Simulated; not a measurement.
WO$_{3}$ in the program, single run

The command:

```bash
dft run input.yaml --threads 1 --pin off --max-ram 2560MiB --backend cpu --events-out ev --progress --plain --runs-dir out
```

The input file (plane waves):

```yaml
crystal:
  lattice:
    - [5.558, 0.0, 0.0]
    - [0.0, 5.558, 0.0]
    - [0.0, 0.0, 3.745]
  atoms:
    - { symbol: O, position: [0.25, 0.25, 0.478] }
    - { symbol: O, position: [0.75, 0.75, 0.522] }
    - { symbol: W, position: [0.25, 0.25, 0.9271] }
    - { symbol: W, position: [0.75, 0.75, 0.0729] }
    - { symbol: O, position: [0.0, 0.0, 0.0] }
    - { symbol: O, position: [0.5, 0.0, 0.0] }
    - { symbol: O, position: [0.5, 0.5, 0.0] }
    - { symbol: O, position: [0.0, 0.5, 0.0] }
  symmetry: { detect: false }
kpoints:
  mp_grid: { grid: [3, 3, 5], shift: [0, 0, 0] }
magnetization:
  spin_polarized: false
scf:
  occupations: { method: gaussian, width: 0.0169 }
hamiltonian:
  pseudopotentials: { kind: paw }
  xc: pbe
basis:
  ecutwfc: 420
output:
  forces: true
  stress: true
  eigenvalues: true
```


Output (shortened):

```
SCF iter   1: F=—  HF=-24175.581308 eV  Δρ=4.14e-3  dr2=7.03e-3
SCF iter   2: F=—  HF=-24175.580694 eV  Δρ=2.06e-3  dr2=1.96e-3  defer=30
SCF iter   3: F=—  HF=-24175.580896 eV  Δρ=9.34e-4  dr2=9.32e-4  defer=7
SCF iter   4: F=—  HF=-24175.580728 eV  Δρ=1.77e-4  dr2=3.79e-5  defer=7
SCF iter   5: F=—  HF=-24175.580494 eV  Δρ=8.60e-5  dr2=1.08e-5  defer=7
SCF iter   6: F=—  HF=-24175.580496 eV  Δρ=7.32e-5  dr2=4.60e-6  defer=7
SCF iter   7: F=—  HF=-24175.580495 eV  Δρ=1.90e-5  dr2=3.47e-7  defer=7
SCF iter   8: F=-24175.580496 eV  HF=-24175.580496 eV  Δρ=7.82e-6  dr2=6.49e-8
SCF 1 converged in 8 iterations: F = -24175.580496 eV  dr2 = 6.49e-8
SCF converged after 8 iterations
Free energy (F): -24175.580496 eV
Harris-Foulkes:  -24175.580496 eV  (|F-HF|=2.42e-8)
Internal energy: -24175.580496 eV  (E = F + TS)
E sigma→0 (E₀):  -24175.580496 eV
Fermi energy:    5.996933 eV
--- Per-component energies (eV) ---
  E_band       = -735.323854
  E_kinetic    = 1933.641906
  E_local      = -5533.196508  (includes V_loc(G=0)·N_el)
  E_nonlocal   = 283.149859
  E_hartree    = 2036.216289
  E_xc         = -968.306521
  E_vxc        = -1030.907635  (∫ρ·V_xc dr)
  E_paw        = -18070.671382  (= ΣΔE_a)
  E_vpaw       = -460.456807  (= ΣTr[D̂ρ^β])
  E_aug_tail   = 0.014502  (compensation charges beyond the density's cutoff)
  E_ewald      = -3856.428641
  E_smearing   = -0.000000  (= −TS)
  Σ components = -24175.580496   (vs F -24175.580496, Δ=0.00e0)
--- Forces (eV/Å), atoms counted from 1 ---
  atom   1  O     -0.000016    -0.000010    -2.685795
  atom   2  O      0.000016     0.000010     2.685781
  atom   3  W      0.000014     0.000009     4.314694
  atom   4  W     -0.000014    -0.000009    -4.314673
  atom   5  O      0.000030     0.000030    -0.000008
  atom   6  O     -0.000031     0.000031    -0.000008
  atom   7  O     -0.000030    -0.000030    -0.000008
  atom   8  O      0.000031    -0.000031    -0.000008
  max |Σ_I F_I| component: 2.26e-5 eV/Å
--- Stress (GPa, compression-positive) ---
      -18.466436       0.000007      -0.000015
        0.000007     -18.466437      -0.000010
       -0.000015      -0.000010      30.908105
  P = ⅓ Tr σ = -2.0083 GPa (-20.083 kbar)
```

Caveats: no spin-orbit coupling, though heavy elements are present.

Time: 12 s on 1 thread of Arm Neoverse V1, on a shared host, peak memory 0.35 GiB, from the program's own first density.
